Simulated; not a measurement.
## Se: the effect of functional

The system is Se.

```
Se
1.0
     4.45183    0.00000    0.00000
    -2.22592    3.85540    0.00000
     0.00000    0.00000    5.05075
Se
3
Direct
  0.77460 0.77460 0.00000
  0.00000 0.22540 0.66667
  0.22540 0.00000 0.33333
```

The cell isn't the ideal one: volume scaled by 1.06.

Alike in all runs:

```yaml
Program: an electronic-structure code
Task: single point
Potentials_or_basis: all-electron LAPW, scalar-relativistic
Cutoff: 283 eV (chosen from the basis error)
Basis_error_allowed: 0.002 eV/atom
k_mesh: 7 × 7 × 6
Occupations: fermi-dirac, width 0.05 eV
Spin: no spin polarisation
```

Problem. One run gave: gap on the mesh 1.39 eV; pressure -1.8 GPa; largest force 0.49 eV/Å. Which functional did it use?
A. LDA
B. PBEsol
C. r2SCAN

Solution. C.

```tsv
functional	gap on the mesh (eV)	pressure (GPa)	largest force (eV/Å)
LDA	1.08	-4.1	0.34
PBEsol	1.13	-2.7	0.28
r2SCAN	1.39	-1.8	0.49
```

Caveats: an odd mesh through Γ misses points on the zone boundary, where band edges often lie.

Wall times with 3 atoms in the input: LDA single point, 29 s; PBEsol single point, 31 s; r2SCAN single point, 35 s. They ran on 2 threads of Arm Neoverse V2. Each time covers all that its run computed. The hosts were shared, so the times are rough. The program was a development build.
